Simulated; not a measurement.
Crystal: EuN.

```xyz
2
Lattice="0.0000 2.5070 2.5070 2.5070 0.0000 2.5070 2.5070 2.5070 0.0000" Properties=species:S:1:pos:R:3 pbc="T T T"
Eu    0.0000    0.0000    0.0000
N     2.5070    2.5070    2.5070
```

Base run:

| Item | Value |
| --- | --- |
| Program | unnamed code |
| Functional | PBE |
| Potentials or basis | built-in PAW |
| Cutoff | 420 eV (not typed: the program's choice for these potentials) |
| k mesh | 8 × 8 × 8 |
| Occupations | fermi-dirac, width 0.05 eV |
| Spin | collinear spin, ferromagnetic start |
| Starting moments | [1.8, 0.0] μB |
| Fixed moment | 1.8 μB |

Its results: pressure -4.0 GPa; site moments Eu +1.93; N -0.10 μB.

Problem. The run is repeated on the same cell with these changes: fixed moment from 1.8 μB to 10.5 μB; moments at the start from [1.8, 0.0] to [10.5, 0.0]. What comes out?

Solution. Pressure 31.9 GPa; site moments Eu +7.08; N +1.98 μB.

Caveats: the total moment is fixed, so each spin has its own Fermi level; a cell with one magnetic atom can't hold antiferromagnetic order, which such compounds often take; the thresholds are loose for stress; the pressure on the cell as given is tens of GPa (some runs).

Of two timed runs behind this (PBE single point; inputs of 2 atoms), the shorter needed 1.1 s of wall time and the longer 2 s, on 2 threads of Arm Neoverse V2. Launch command: `dft run input.yaml --threads 2 --pin off --max-ram 5632MiB --backend cpu --events-out ev --progress --plain --runs-dir out`. The hosts were shared, so the times are rough. The program was a development build.
